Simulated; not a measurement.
The system is MgNi3C.

```
Ni Mg C
1.0
     3.80890    0.00000    0.00000
     0.00000    3.80890    0.00000
     0.00000    0.00000    3.80890
Ni Mg C
3 1 1
Direct
  0.50000 0.50000 0.00000
  0.50000 0.00000 0.50000
  0.00000 0.50000 0.50000
  0.00000 0.00000 0.00000
  0.50000 0.50000 0.50000
```

Base run:

* Program: an electronic-structure code
* Functional: PBE
* Potentials or basis: built-in PAW
* Cutoff: 420 eV (not typed: the program's choice for these potentials)
* k mesh: 6 × 6 × 6
* Occupations: fermi-dirac, width 0.05 eV
* Spin: collinear spin, ferromagnetic start
* Starting moments: [2.0, 2.0, 2.0, 0.0, 0.0] μB
* Fixed moment: 6 μB

Its results: pressure 26.2 GPa; site moments Ni +1.34; Mg +0.25; C +0.45 μB.

Problem. After a change of settings the same cell gave: pressure 6.6 GPa; site moments Ni +0.79; Mg +0.04; C +0.22 μB. Which change was it?
A. fixed moment from 6 μB to 0.8 μB; moments at the start from [2.0, 2.0, 2.0, 0.0, 0.0] to [0.27, 0.27, 0.27, 0.0, 0.0]
B. fixed moment from 6 μB to 2.2 μB; moments at the start from [2.0, 2.0, 2.0, 0.0, 0.0] to [0.73, 0.73, 0.73, 0.0, 0.0]
C. fixed moment from 6 μB to 3 μB; moments at the start from [2.0, 2.0, 2.0, 0.0, 0.0] to [1.0, 1.0, 1.0, 0.0, 0.0]
D. fixed moment from 6 μB to 4.5 μB; moments at the start from [2.0, 2.0, 2.0, 0.0, 0.0] to [1.5, 1.5, 1.5, 0.0, 0.0]

Solution. C.

Caveats: the total moment is fixed, so each spin has its own Fermi level; the thresholds are loose for stress.

Run times: 7 timed runs behind this (PBE single point; inputs of 5 atoms) took 3 to 4.8 s of wall time each (median 3.3 s), on 2 threads of Arm Neoverse V2. Launch command: `dft run input.yaml --threads 2 --pin off --max-ram 5632MiB --backend cpu --events-out ev --progress --plain --runs-dir out`. The hosts were shared with other jobs. The program was a development build.
